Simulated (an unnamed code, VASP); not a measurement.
# SiC61N: VASP beside the unnamed code, part 2 of 2

One calculation is typed for both programs; each brings its own data sets. How far apart do they land? Of the first pair: The structure shown is the start of the unnamed-code relaxation below; VASP solves that cell, so the two are compared at the walk's first step.

VASP 6.6.1 and the unnamed code.

So far. Step 3 (VASP: single point, PBE, start cell, pair 1): The run ends at a pressure of 3.47 GPa, with forces up to 3.9 eV/Å.

## Step 6: VASP: single point, PBE, relaxed atoms in a fixed cell, pair 2

Level of this step: PBE, spin-polarised from a ferromagnetic start; plane waves and PAW (C, N, Si) (VASP).

The same cell, functional, mesh and smearing now go to VASP, with its own data sets.

Contents of INCAR:

```
SYSTEM = SiC61N
PREC = Accurate
ENCUT = 520
EDIFF = 1E-06
NELM = 200
ISMEAR = -1
SIGMA = 0.01
LREAL = Auto
ALGO = Normal
GGA = PE
NBANDS = 176
ISPIN = 2
MAGMOM = -0 -0 -0 0.09 0.09 0 0 0 0 0 0 0 0 0.01 0 0 0 0.01 0 0 0 0.01 0.01 0.07 0.01 0.01 0 -0 0.01 0.01 0 0 0 0.01 0 0 0 0.01 0.07 0.01 0.01 0.01 -0 0 0.01 0 0 0 0.01 -0 0.01 0.01 0.01 0 0 0 0 0 0 0 0 0 0.01
LORBIT = 11
LWAVE = .FALSE.
LCHARG = .FALSE.
ISIF = 2
ISYM = 0
NUPDOWN = 1
LASPH = .TRUE.
GGA_COMPAT = .FALSE.
NCORE = 2
```

Contents of POSCAR:

```
SiC61N
1.0
    7.1429756600      0.0000000000      0.0000000000
    0.0000000000      7.1429756600      0.0000000000
    0.0000000000      0.0000000000      7.1429756600
C N Si
61 1 1
Direct
    0.0016318668      0.0023107846      0.2546273617
    0.0041499112      0.2533303818      0.0045833844
    0.2526514640      0.0048288290      0.0045833844
    0.1252931107      0.3894120232      0.1250344824
    0.3887331054      0.1259720285      0.1250344824
    0.9997595568      0.0004384746      0.7532012047
    0.9955140265      0.2469322843      0.5053935607
    0.2462533666      0.9961929443      0.5053935607
    0.2493791277      0.2500580455      0.7515374677
    0.1266222478      0.1273011655      0.8790727514
    0.1201822156      0.3749625466      0.6277281672
    0.3742836288      0.1208611334      0.6277281672
    0.3746646156      0.3753435334      0.8739029118
    0.9968342156      0.5045852360      0.2496954910
    0.9998886670      0.7525912890      0.0010591976
    0.2491482160      0.5051081434      0.9970758462
    0.2497675216      0.7507853080      0.2497671950
    0.1194420275      0.6279721098      0.3757107836
    0.1274132140      0.8792712024      0.1281683954
    0.3768014251      0.6298570446      0.1189203990
    0.3733251821      0.8748050077      0.3743857733
    0.9965192672      0.5000339597      0.7512439571
    0.9965136022      0.7506456302      0.5010992197
    0.2343960679      0.4993586148      0.5007193664
    0.2488181091      0.7494452860      0.7494448134
    0.1238935579      0.6276868864      0.8733740564
    0.1228646566      0.8735653568      0.6277365550
    0.3711254261      0.6208701087      0.6210407264
    0.3750700964      0.8762102416      0.8754347696
    0.5039063182      0.9975131334      0.2496954910
    0.5044292256      0.2498271338      0.9970758462
    0.7519123712      0.0005675849      0.0010591976
    0.7501063902      0.2504464394      0.2497671950
    0.6272931920      0.1201209453      0.3757107836
    0.6291781268      0.3774803429      0.1189203990
    0.8785922846      0.1280921318      0.1281683954
    0.8741260899      0.3740040998      0.3743857733
    0.4993550419      0.9971981850      0.7512439571
    0.4986796970      0.2350749856      0.5007193664
    0.7499667124      0.9971925200      0.5010992197
    0.7487663682      0.2494970269      0.7494448134
    0.6270079686      0.1245724756      0.8733740564
    0.6201911909      0.3718043438      0.6210407264
    0.8728864390      0.1235435744      0.6277365550
    0.8755313238      0.3757490142      0.8754347696
    0.5005749393      0.5012538570      0.2348405355
    0.4999798674      0.7521326138      0.9967743130
    0.7514536960      0.5006587852      0.9967743130
    0.7488464115      0.7495253293      0.2496399288
    0.6206173880      0.6212963058      0.3712693616
    0.6268495748      0.8740260192      0.1238684480
    0.8733471014      0.6275284926      0.1238684480
    0.8742831276      0.8749620454      0.3760533703
    0.4973209422      0.4979998600      0.7463575177
    0.4966783774      0.7465112220      0.4978686919
    0.7458323042      0.4973572952      0.4978686919
    0.7484301439      0.7491090617      0.7493545819
    0.6240039580      0.6246828758      0.8722053190
    0.6231962525      0.8724456045      0.6243063821
    0.8717666867      0.6238751703      0.6243063821
    0.8750003446      0.8756792624      0.8758057367
    0.1215747501      0.1222536679      0.3903822701
    0.3214324802      0.3221113980      0.3120993809
```

Contents of KPOINTS:

```
Points of the shifted mesh
1
Reciprocal
 0.2500000000  0.2500000000  0.2500000000 1
```

The projector-augmented-wave data sets are C, N and Si (PBE family, release 64).

Run with:

```console
> mpirun -np 8 vasp_std
```

What it wrote:

```text
[... set-up lines as in an earlier step ...]
 entering main loop
       N       E                     dE             d eps       ncg     rms          rms(c)
DAV:   1     0.782787608824E+03    0.78279E+03   -0.13337E+05   704   0.141E+03
DAV:   2    -0.512341441546E+03   -0.12951E+04   -0.12282E+04   848   0.279E+02
DAV:   3    -0.582086320909E+03   -0.69745E+02   -0.69038E+02   896   0.605E+01
DAV:   4    -0.583450957808E+03   -0.13646E+01   -0.13601E+01   912   0.832E+00
[...]
DAV:  15    -0.562957638996E+03   -0.76019E-05   -0.78396E-06   848   0.783E-03    0.614E-03
DAV:  16    -0.562957640113E+03   -0.11175E-05   -0.13392E-06   552   0.351E-03    0.218E-03
DAV:  17    -0.562957640148E+03   -0.34323E-07   -0.34349E-07   448   0.156E-03
   1 F= -.56295764E+03 E0= -.56295764E+03  d E =-.274203E-12  mag=     1.0000
```

Hardware: 8 MPI ranks of Intel Xeon Platinum 8488C (Sapphire Rapids), shared host.

OUTCAR, selected parts (step 6):

```text
  FREE ENERGIE OF THE ION-ELECTRON SYSTEM (eV)
  ---------------------------------------------------
  free  energy   TOTEN  =      -562.9576401477 eV

  energy  without entropy=     -562.9576401477  energy(sigma->0) =     -562.95764015

 magnetization (x)
# of ion       s       p       d       tot
------------------------------------------
    1       -0.000  -0.000   0.000  -0.000
    2       -0.001  -0.003   0.000  -0.004
    3       -0.001  -0.003   0.000  -0.004
    4        0.012   0.102   0.000   0.114
    5        0.012   0.102   0.000   0.114
    6       -0.000   0.001   0.000   0.001
    7        0.000   0.001   0.000   0.001
    8        0.000   0.001   0.000   0.001
    9       -0.000   0.003   0.000   0.003
   10        0.000   0.004   0.000   0.004
   11       -0.000   0.004   0.000   0.004
   12       -0.000   0.004   0.000   0.004
   13        0.000   0.004   0.000   0.004
[...]
--------------------------------------------------
tot          0.045   0.619   0.000   0.664

[... 1 part as in an earlier step ...]
```

The run ends at a pressure of 3.79 GPa, with forces up to 0.046 eV/Å.

## Step 7: Comparison

What differs besides the data sets and the points named for the pairs above, as far as they apply: site moments are counted in spheres of each program's own size. Total energies have different zeros and are not compared.

The two programs side by side:

| quantity | unnamed code | VASP | difference |
| --- | --- | --- | --- |
| total moment, fixed by the input (μB) | 1.00 | 1.00 | 0.00 |
| moment on C4 (μB) | 0.09 | 0.11 | -0.03 |
| moment on C5 (μB) | 0.09 | 0.11 | -0.03 |
| moment on C24 (μB) | 0.07 | 0.09 | -0.02 |
| moment on C39 (μB) | 0.07 | 0.09 | -0.02 |

The largest component of a force difference here is 21 meV/Å.

## Step 8: unnamed code: single point, PBE, pair 3

A single point takes one fixed geometry, so differences don't come from the geometry; what else differs is listed under the comparison.

The cell is taken from a series of runs on this material, whose earlier steps may have relaxed, scaled, displaced or heated it; both programs get it as it stands.

Contents of input.yaml:

```yaml
crystal:
  lattice:
    - [7.14297566, 0.0, 0.0]
    - [0.0, 7.14297566, 0.0]
    - [0.0, 0.0, 7.14297566]
  atoms:
    - { symbol: C, position: [0.001631074, 0.002311577, 0.254627362] }
    - { symbol: C, position: [0.00414894, 0.25333277, 0.004581999] }
    - { symbol: C, position: [0.252649075, 0.0048298, 0.004584769] }
    - { symbol: "N", position: [0.12157475, 0.122253668, 0.39038227] }
    - { symbol: C, position: [0.125292386, 0.389413267, 0.125032292] }
    - { symbol: C, position: [0.388731862, 0.125972753, 0.125036673] }
    - { symbol: Si, position: [0.321429785, 0.322114094, 0.312099381] }
    - { symbol: C, position: [-0.000243008, 0.000441039, 0.753201205] }
    - { symbol: C, position: [-0.0044824, 0.246933721, 0.505391718] }
    - { symbol: C, position: [0.24625193, -0.003810629, 0.505395404] }
    - { symbol: C, position: [0.249380786, 0.250056387, 0.751537468] }
    - { symbol: C, position: [0.126621473, 0.127301941, 0.879072751] }
    - { symbol: C, position: [0.120183154, 0.374961975, 0.627728507] }
    - { symbol: C, position: [0.3742842, 0.120860195, 0.627727828] }
    - { symbol: C, position: [0.374666223, 0.375341926, 0.873902912] }
    - { symbol: C, position: [-0.003164921, 0.504585014, 0.249695494] }
    - { symbol: C, position: [-0.000113976, 0.752591207, 0.001057777] }
    - { symbol: C, position: [0.249150465, 0.505109731, -0.002927231] }
    - { symbol: C, position: [0.249767124, 0.750785512, 0.249767089] }
    - { symbol: C, position: [0.119442282, 0.62797342, 0.37571157] }
    - { symbol: C, position: [0.127411565, 0.879270783, 0.128165875] }
    - { symbol: C, position: [0.376804845, 0.629862683, 0.11891481] }
    - { symbol: C, position: [0.373326534, 0.874805631, 0.374382462] }
    - { symbol: C, position: [-0.003480298, 0.500033795, 0.751242502] }
    - { symbol: C, position: [-0.003488196, 0.750645234, 0.501100716] }
    - { symbol: C, position: [0.234396835, 0.499362286, 0.500725177] }
    - { symbol: C, position: [0.248816483, 0.749446082, 0.749447461] }
    - { symbol: C, position: [0.123891502, 0.627688851, 0.873371627] }
    - { symbol: C, position: [0.122861817, 0.873566932, 0.627738466] }
    - { symbol: C, position: [0.371130777, 0.620875221, 0.621042349] }
    - { symbol: C, position: [0.375073216, 0.876214157, 0.875431927] }
    - { symbol: C, position: [0.50390654, -0.00248773, 0.249695488] }
    - { symbol: C, position: [0.504427638, 0.249824885, -0.002921077] }
    - { symbol: C, position: [0.751912453, 0.000570227, 0.001060619] }
    - { symbol: C, position: [0.750106186, 0.250446837, 0.249767302] }
    - { symbol: C, position: [0.627291881, 0.120120691, 0.375709997] }
    - { symbol: C, position: [0.629172489, 0.377476923, 0.118925988] }
    - { symbol: C, position: [0.878592704, 0.12809378, 0.128170916] }
    - { symbol: C, position: [0.874125467, 0.374002747, 0.374389085] }
    - { symbol: C, position: [0.499355207, -0.002802249, 0.751245412] }
    - { symbol: C, position: [0.498676025, 0.235074219, 0.500713556] }
    - { symbol: C, position: [0.749967108, -0.002805682, 0.501097724] }
    - { symbol: C, position: [0.748765572, 0.249498653, 0.749442166] }
    - { symbol: C, position: [0.627006003, 0.124574532, 0.873376486] }
    - { symbol: C, position: [0.620186079, 0.371798993, 0.621039103] }
    - { symbol: C, position: [0.872884864, 0.123546414, 0.627734644] }
    - { symbol: C, position: [0.875527408, 0.375745895, 0.875437612] }
    - { symbol: C, position: [0.500574785, 0.501254011, 0.234840535] }
    - { symbol: C, position: [0.499981856, 0.752130897, -0.003222699] }
    - { symbol: C, position: [0.751455413, 0.500656796, -0.003228675] }
    - { symbol: C, position: [0.748847355, 0.749524386, 0.249639929] }
    - { symbol: C, position: [0.620617157, 0.621296537, 0.371269362] }
    - { symbol: C, position: [0.626852492, 0.87402738, 0.123866958] }
    - { symbol: C, position: [0.873345741, 0.627525576, 0.123869938] }
    - { symbol: C, position: [0.874284227, 0.874960946, 0.37605337] }
    - { symbol: C, position: [0.497322491, 0.497998311, 0.746357518] }
    - { symbol: C, position: [0.496678449, 0.746513752, 0.497869556] }
    - { symbol: C, position: [0.745829775, 0.497357223, 0.497867828] }
    - { symbol: C, position: [0.748429373, 0.749109833, 0.749354582] }
    - { symbol: C, position: [0.624003308, 0.624683526, 0.872205319] }
    - { symbol: C, position: [0.623197576, 0.872447298, 0.624305124] }
    - { symbol: C, position: [0.871764993, 0.623873847, 0.62430764] }
    - { symbol: C, position: [0.874999469, 0.875680138, 0.875805737] }
basis:
  xc_grid: 2
hamiltonian:
  xc: pbe
  pseudopotentials: { kind: paw, source: dft }
kpoints:
  mp_grid: { grid: [2, 2, 2], shift: [0.5, 0.5, 0.5] }
magnetization:
  spin_polarized: true
  initial_magnetization: 1
  spin_locking: { lock_magnetization: hard }
scf:
  occupations: { method: fermi_dirac, width: 0.01 }
  max_iter: 120
output:
  forces: true
  efg: {}
  eigenvalues: true
checkpoint:
  read: "../relax.run"
```

Run with:

```console
> dft run input.yaml --threads 2 --pin off --max-ram 3768MiB --backend cpu --events-out ev --progress --plain --runs-dir out
```

What it wrote:

```text
Warning: the atoms were moved onto the symmetric positions of the space group found under crystal.symmetry.tolerance 1.0e-5 (fractional; no operation is sought that the atoms, as they stand in a round, miss by more than twice it, and no atom is moved by as much as it), and the run uses the moved positions. Before a round's move an operation carried an atom to 1.22e-4 Å from where it should land, the largest such dist [...]
[...]
atom  56  C  V_zz =    +0.209065   η = 0.8053   by run symmetry: allowed
[...]
atom  58  C  V_zz =    +0.231894   η = 0.9402   by run symmetry: allowed
[...]
atom  59  C  V_zz =    +0.307109   η = 0.6716   by run symmetry: allowed
[...]
atom  60  C  V_zz =    -0.147814   η = 0.6465   by run symmetry: allowed
[...]
atom  61  C  V_zz =    -0.120833   η = 0.3943   by run symmetry: allowed
[...]
atom  62  C  V_zz =    -0.120833   η = 0.3943   by run symmetry: allowed
[...]
atom  63  C  V_zz =    +0.204253   η = 0.0225   by run symmetry: allowed
[...]
--- Band table (eV; the first three rows and the last of 6) ---
[...]
```

It took 2 min on 2 threads of Intel Xeon Platinum 8259CL at 2.50GHz (Skylake/Cascade Lake), shared host; peak memory 2.6 GiB.

## Step 9: VASP: single point, PBE, pair 3

The same cell, functional, mesh and smearing now go to VASP, with its own data sets.

Contents of INCAR:

```
SYSTEM = SiC61N
PREC = Accurate
ENCUT = 520
EDIFF = 1E-06
NELM = 200
ISMEAR = -1
SIGMA = 0.01
LREAL = Auto
ALGO = Normal
GGA = PE
NBANDS = 176
ISPIN = 2
MAGMOM = 0 0 0 0.08 0.08 0 0 0 0 0 0 0 0 0.01 0 0 0 0.01 0 0 0 0.01 0.01 0.07 0.01 0.01 0 0 0.01 0.01 0 0 0 0.01 0 0 0 0.01 0.07 0.01 0.01 0.01 0 0 0.01 0.01 0 0 0.01 0 0.01 0.01 0 0 0 0 0 0 0 0 0 0.01 0.01
LORBIT = 11
LWAVE = .FALSE.
LCHARG = .FALSE.
ISIF = 2
ISYM = 2
NUPDOWN = 1
LASPH = .TRUE.
GGA_COMPAT = .FALSE.
KPAR = 2
```

Edit POSCAR of step 6 so:

```diff
@@ -2,5 +2,5 @@
 1.0
-    7.1429756600      0.0000000000      0.0000000000
-    0.0000000000      7.1429756600      0.0000000000
-    0.0000000000      0.0000000000      7.1429756600
+    7.1429756587      0.0000000000      0.0000000000
+    0.0000000000      7.1429756587      0.0000000000
+    0.0000000000      0.0000000000      7.1429756587
 C N Si
```

Contents of KPOINTS:

```
Points of the shifted mesh
8
Reciprocal
 0.2500000000  0.2500000000  0.2500000000 1
 0.2500000000  0.2500000000  0.7500000000 1
 0.2500000000  0.7500000000  0.2500000000 1
 0.2500000000  0.7500000000  0.7500000000 1
 0.7500000000  0.2500000000  0.2500000000 1
 0.7500000000  0.2500000000  0.7500000000 1
 0.7500000000  0.7500000000  0.2500000000 1
 0.7500000000  0.7500000000  0.7500000000 1
```

Run with:

```console
> mpirun -np 8 vasp_std
```

What it wrote:

```text
[banner, memory and clock lines left out]
running    8 mpi-ranks, on    1 nodes
[...]
|                                                                             |
|           W    W    AA    RRRRR   N    N  II  N    N   GGGG   !!!           |
|           W    W   A  A   R    R  NN   N  II  NN   N  G    G  !!!           |
|           W    W  A    A  R    R  N N  N  II  N N  N  G       !!!           |
|           W WW W  AAAAAA  RRRRR   N  N N  II  N  N N  G  GGG   !            |
|           WW  WW  A    A  R   R   N   NN  II  N   NN  G    G                |
|           W    W  A    A  R    R  N    N  II  N    N   GGGG   !!!           |
|                                                                             |
|     For optimal performance we recommend to set                             |
|       NCORE = 2 up to number-of-cores-per-socket                            |
|     NCORE specifies how many cores store one orbital (NPAR=cpu/NCORE).      |
|     This setting can greatly improve the performance of VASP for DFT.       |
[...]
|     multi-core architectures or massively parallel machines. Do your        |
|     Unfortunately you need to use the default for GW and RPA                |
|     calculations (for HF NCORE is supported but not extensively tested      |
|     yet).                                                                   |
|                                                                             |

 LDA part: xc-table for (Slater+PW92), standard interpolation
 POSCAR, INCAR and KPOINTS ok, starting setup
[...]
entering main loop
       N       E                     dE             d eps       ncg     rms          rms(c)
DAV:   1     0.791776433966E+03    0.79178E+03   -0.13373E+05  5632   0.141E+03
DAV:   2    -0.515652189124E+03   -0.13074E+04   -0.12453E+04  6864   0.281E+02
DAV:   3    -0.582455739225E+03   -0.66804E+02   -0.66139E+02  7160   0.601E+01
DAV:   4    -0.583686462905E+03   -0.12307E+01   -0.12263E+01  7272   0.813E+00
[...]
DAV:  14    -0.563239709362E+03   -0.30662E-04   -0.22191E-05  6392   0.135E-02    0.116E-02
DAV:  15    -0.563239714461E+03   -0.50988E-05   -0.40988E-06  6144   0.602E-03    0.506E-03
DAV:  16    -0.563239715179E+03   -0.71808E-06   -0.11261E-06  3960   0.298E-03
   1 F= -.56323972E+03 E0= -.56323972E+03  d E =-.243205E-10  mag=     1.0000
```

OUTCAR, selected parts (step 9):

```text
  FREE ENERGIE OF THE ION-ELECTRON SYSTEM (eV)
  ---------------------------------------------------
  free  energy   TOTEN  =      -563.2397151793 eV

  energy  without entropy=     -563.2397151793  energy(sigma->0) =     -563.23971518

 magnetization (x)
# of ion       s       p       d       tot
------------------------------------------
    1       -0.000   0.001   0.000   0.001
    2       -0.001   0.000   0.000  -0.001
    3       -0.001   0.000   0.000  -0.001
    4        0.011   0.096   0.000   0.107
    5        0.011   0.096   0.000   0.107
    6        0.000   0.002   0.000   0.002
    7        0.000   0.002   0.000   0.003
    8        0.000   0.002   0.000   0.003
    9       -0.000   0.002   0.000   0.002
   10        0.000   0.003   0.000   0.003
   11       -0.000   0.004   0.000   0.004
   12       -0.000   0.004   0.000   0.004
   13        0.000   0.003   0.000   0.003
[...]
--------------------------------------------------
tot          0.048   0.616   0.000   0.664

[... 1 further part left out ...]
```

The run ends at a pressure of 3.66 GPa, with forces up to 0.24 eV/Å.

## Step 10: Comparison

What differs besides the data sets and the points named for the pairs above, as far as they apply: the unnamed code takes its cutoff from its data sets, VASP runs at 520 eV. Total energies have different zeros and are not compared.

The two programs side by side:

| quantity | unnamed code | VASP | difference |
| --- | --- | --- | --- |
| total moment, fixed by the input (μB) | 1.00 | 1.00 | 0.00 |
| moment on C4 (μB) | 0.08 | 0.11 | -0.02 |
| moment on C5 (μB) | 0.08 | 0.11 | -0.02 |
| moment on C24 (μB) | 0.07 | 0.09 | -0.02 |
| moment on C39 (μB) | 0.07 | 0.09 | -0.02 |

Forces on 9 of the 63 atoms, those with the largest forces and the largest differences (eV/Å; atoms numbered as in POSCAR):

| atom | unnamed code x, y, z | VASP x, y, z |
| --- | --- | --- |
| C2 | 0.168, 0.018, 0.136 | 0.176, 0.023, 0.146 |
| C3 | 0.018, 0.168, 0.136 | 0.023, 0.176, 0.146 |
| C4 | -0.145, -0.096, -0.071 | -0.137, -0.116, -0.062 |
| C5 | -0.096, -0.145, -0.071 | -0.116, -0.137, -0.062 |
| C24 | 0.120, 0.158, 0.075 | 0.136, 0.146, 0.064 |
| C29 | 0.021, -0.177, -0.106 | 0.016, -0.174, -0.099 |
| C39 | 0.158, 0.120, 0.075 | 0.146, 0.136, 0.064 |
| C46 | 0.177, 0.177, 0.011 | 0.168, 0.168, 0.027 |
| C49 | 0.084, 0.084, -0.187 | 0.088, 0.088, -0.178 |

The forces differ by 6.7 meV/Å r.m.s., which is 7.7 % of the r.m.s. force of 0.086 eV/Å (both taken over all components).

## Step 11: Results

```yaml
r_m_s_force_difference_single_point_pbe_start_cell_pair_1: 0.71 % of the r.m.s. force
difference_in_moment_on_c4_single_point_pbe_relaxed_atoms_in_a_fixed_cell_pair_2: -0.025 μB
r_m_s_force_difference_single_point_pbe_relaxed_atoms_in_a_fixed_cell_pair_2: 6.8 meV/Å
r_m_s_force_difference_single_point_pbe_pair_3: 6.7 meV/Å
```

What this shows: The r.m.s. force difference is 6.8 meV/Å (single point, PBE, relaxed atoms in a fixed cell, pair 2), within the 12 meV/Å picked in this series as the mark of a large difference. How closely two codes agree says nothing of how well the functional describes the real material.

[Lines on the potential files, build, host, timing and source positions are cut from VASP's logs without a mark.]

[Logs are printed without paths, hosts, clocks, repeated set-up lines and the standing remarks that a program may print on its own settings, such as how far it seeks lower states.]

[Hosts, paths, dates, database ids (printed as entryN), source tags and the programs' standing remarks are cut or masked in the printed files.]

[VASP runs that did not converge can be left out without a line of their own.]
